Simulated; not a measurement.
Na2S: the effect of screening

The system is Na2S.

```xyz
3
Lattice="0.0000 3.2735 3.2735 3.2735 0.0000 3.2735 3.2735 3.2735 0.0000" Properties=species:S:1:pos:R:3 pbc="T T T"
S     0.0000    0.0000    0.0000
Na    4.9102    4.9102    4.9102
Na    1.6367    1.6367    1.6367
```

Alike in all runs:

- Program: an electronic-structure code
- Task: single point
- Functional: HSE06 form with a typed share of exact exchange
- Potentials or basis: built-in PAW
- Cutoff: 420 eV (not typed: the program's choice for these potentials)
- k mesh: 4 × 4 × 4
- Occupations: fermi-dirac, width 0.05 eV
- Spin: no spin polarisation
- Screening (1/Å): 0.6
- Share of exact exchange: 0.25

```csv
screening,gap on the mesh (eV),pressure (GPa)
0.1,3.78,-0.4
0.15,3.62,-0.3
0.2,3.49,-0.3
0.3,3.27,-0.3
0.4,3.10,-0.2
0.6,?,?
```

Q: What does the run with screening 0.6 give?

A: gap on the mesh 2.86 eV; pressure -0.1 GPa.

Worked out: A parabola through the other rows of the gap on the mesh, of slope -0.123 eV per unit of screening there, extrapolates to 2.96 eV, against the run's 2.86. A straight line through the other rows of the pressure, of slope 0.517 GPa per unit of screening, extrapolates to -0.1 GPa, against the run's -0.1.

Caveats: the PAW data sets come from PBE, with cores solved anew for the run's functional, which leaves a small shift of forces and pressure; the thresholds are loose for stress.

Timing: 6 timed runs behind this (inputs of 3 atoms) took 9.8 to 10 s of wall time each (median 10 s), on 2 threads of Intel Xeon Platinum 8259CL (Skylake/Cascade Lake). Launch command: `dft run input.yaml --threads 2 --pin off --max-ram 5632MiB --backend cpu --events-out ev --progress --plain --runs-dir out`. The hosts were shared with other jobs. The program was a development build.
